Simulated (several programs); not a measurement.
## Many methods on one cell: CdAs2 (I4_122)

Measured values to be reproduced:
- volume: 24.6 Å³ an atom (from the lattice constants; a = b of conventional cell from electron microscopy; “Fermiology of Chiral Cadmium Diarsenide CdAs2, a Candidate for Hosting Kramers–Weyl Fermions”; Electron microscopy value of limited accuracy; about 2.5% smaller than the paper's own XRD value (8.152 Å); 2023; pmc:10084463)

A 6-atom cell of CdAs2 (I4_122) from a materials database, relaxed with r2SCAN in the unnamed code, was computed with several methods. It is tetragonal, I4_122 (No. 98); conventional cell a = 8.050 Å, c = 4.709 Å, 25.43 Å³ an atom. Around Cd lie 4 As at 2.72 Å; around As lie 2 As at 2.44 Å and 2 Cd at 2.72 Å. The values are computed, spin-unpolarised.

```xyz
6
Lattice="-4.0252 4.0252 2.3543 4.0252 -4.0252 2.3543 4.0252 4.0252 -2.3543" Properties=species:S:1:pos:R:3 pbc="T T T"
Cd    0.0000    4.0252    1.1772
Cd    0.0000    0.0000    0.0000
As    3.5255    2.0126    0.5886
As    2.0126    3.5255   -0.5886
As    0.4997    2.0126    2.9429
As    2.0126    0.4997    1.7657
```

Gaps and times are for a single point on this cell; volume and bulk modulus come from each method's own relaxation or energy curve at fixed shape, which is too stiff where a cell has free coordinates or axes. Times are rough, from shared hosts (AMD EPYC 7R13 Processor; Arm Neoverse V1; NVIDIA H100 80GB HBM3), and each method has its own mesh and cell size. A double dagger marks a value from a curve with shape and coordinates held. PM7 (MOPAC): levels, charges or heat of formation failed a check of plausibility, so no values are given. A star marks a curve whose lowest point is an end point. PM6 (MOPAC), PM7 (MOPAC), GFN1-xTB (tblite), GFN2-xTB (tblite) treat a cluster of cells at its zone centre, which samples few k points: where these miss a band edge, the gap comes out too large for that reason alone. Gaps from k meshes are read at a limited set of points (mesh, symmetry points, PBE's band edges), so each method's own least gap may be somewhat smaller. xTB and the PM methods were fitted mostly to molecules, and can miss a solid's gap by electronvolts. Minimal bases can be far off for gaps. Times of the plane-wave rungs are withheld (a dash), since they come from other jobs, hosts and meshes; the meshes of hybrids and Hartree-Fock don't converge their gaps to the digits shown. GLLB-SC's gap includes the derivative discontinuity. d marks a direct gap, i an indirect one (no mark: not told apart), a dash a value that wasn't computed or didn't pass its checks.

```csv
method,kind,gap (eV),own volume (Å³/atom),bulk modulus (GPa),atoms computed,processor time
PBEsol,semilocal,–,24.58,–,6,–
GFN1-xTB (tblite),tight binding,0.78,26.19‡,40‡,cluster,–
GFN2-xTB (tblite),tight binding,0.42,–,–,cluster,–
PM7 (MOPAC),semi-empirical,–,–,–,cluster,–
PM6 (MOPAC),semi-empirical,3.05,–,–,cluster,–
"light PBE (260 eV, its own mesh)",light plane-wave,0.22 i,–,–,6,4 s
PBE+SOC,semilocal,0.23 i,–,–,6,–
PBE/SZV (CP2K),small basis,0.79 i,28.38*‡,–,6,–
LDA,semilocal,0.06 i,23.70,–,6,–
PBE,semilocal,0.23 i,26.28,52‡,6,–
PBE/DZVP (CP2K),small basis,0.23 i,26.67‡,51‡,6,–
r2SCAN,semilocal,0.62 i,25.43,60‡,6,–
GLLB-SC (GPAW),model potential,0.51,–,–,6,–
HSE06,hybrid,0.92 i,–,–,6,–
PBE0,hybrid,1.44 i,–,–,6,–
LC-ωPBE,hybrid,5.19 i,–,–,6,–
DDH-PBE0,hybrid,0.52 i,–,–,6,–
```

Against HSE06 (0.92 eV) the nearest gap at the points sampled is that of PBE/SZV (CP2K) (-0.13 eV) and the farthest that of LC-ωPBE (+4.28 eV). HSE06 is only a yardstick of convenience, and nearness to it can be luck.

Volumes against r2SCAN's: PBEsol -3.4 %, LDA -6.8 %, PBE +3.4 %.

Comparison with experiment:
- Volume, measured 24.6 Å³ an atom: PBEsol -0.1 %, LDA -3.6 %, PBE +6.9 %, r2SCAN +3.4 %.
The calculations are for a static lattice; samples hold vibrations, temperature and, in optical gaps, excitons. A measured value is shown where most reports agree with it, and only for the quantities listed.

Only the rows marked +SOC include spin-orbit coupling.
